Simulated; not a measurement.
Here is a calculation.

input.yaml

```yaml
crystal:
  lattice:
    - [8.27706003, 0.0, 0.0]
    - [0.0, 4.40433797, 2.4810154021]
    - [0.0, -4.40433797, 2.4810154021]
  atoms:
    - { symbol: Si, position: [0.06267094, 0.65976343, 0.33132652] }
    - { symbol: Si, position: [0.56267094, 0.33132652, 0.65976343] }
    - { symbol: Si, position: [0.43732906, 0.65976343, 0.33132652] }
    - { symbol: Si, position: [0.93732906, 0.33132652, 0.65976343] }
    - { symbol: O, position: [0.95668027, 0.96807212, 0.53467447] }
    - { symbol: O, position: [0.5, 0.39658322, 0.39658322] }
    - { symbol: O, position: [0.04331973, 0.53467447, 0.96807212] }
    - { symbol: O, position: [0.75, 0.42638748, 0.73876801] }
    - { symbol: O, position: [0.45668027, 0.53467447, 0.96807212] }
    - { symbol: O, position: [0.25, 0.73876801, 0.42638748] }
    - { symbol: O, position: [0.54331973, 0.96807212, 0.53467447] }
    - { symbol: O, position: [0.0, 0.39658322, 0.39658322] }
hamiltonian:
  xc: pbe
  pseudopotentials: { kind: paw }
kpoints:
  mp_grid: { grid: [4, 6, 6] }
scf:
  occupations: { method: fermi_dirac, width: 0.05 }
output:
  forces: true
  stress: true
  eigenvalues: true
```

Potentials or basis: built-in PAW.

Launch:

```console
$ dft run input.yaml --threads 4 --pin off --max-ram 11264MiB --backend cpu --events-out ev --progress --plain --runs-dir out
```

Question: What does it give for the pressure?

Answer: 4.5 GPa.

Question: Estimate the band gap on the k mesh.

Answer: 5.80 eV, direct.

Question: Predict the largest force.

Answer: 0.273 eV/Å.

Forces on the atoms (eV/Å):
```
Si   0.005  0.008  0.002
Si   0.005 -0.008  0.002
Si  -0.005  0.008  0.002
Si  -0.005 -0.008  0.002
O   -0.196 -0.176  0.014
O    0.000  0.000 -0.273
O    0.196  0.176  0.014
O    0.000  0.022  0.242
O   -0.196  0.176  0.014
O    0.000 -0.022  0.242
O    0.196 -0.176  0.014
O    0.000  0.000 -0.273
```

Caveat: the pressure holds a Pulay correction of +0.5 GPa for the finite cutoff. A hybrid or GW would open this gap; PBE tends to underestimate it.

Run time: the PBE single point behind this (12 atoms in its input) took 5.5 s of wall time on 4 threads of Arm Neoverse V2, with a peak memory of 0.57 GiB. The host was shared with other jobs. The program was a development build.
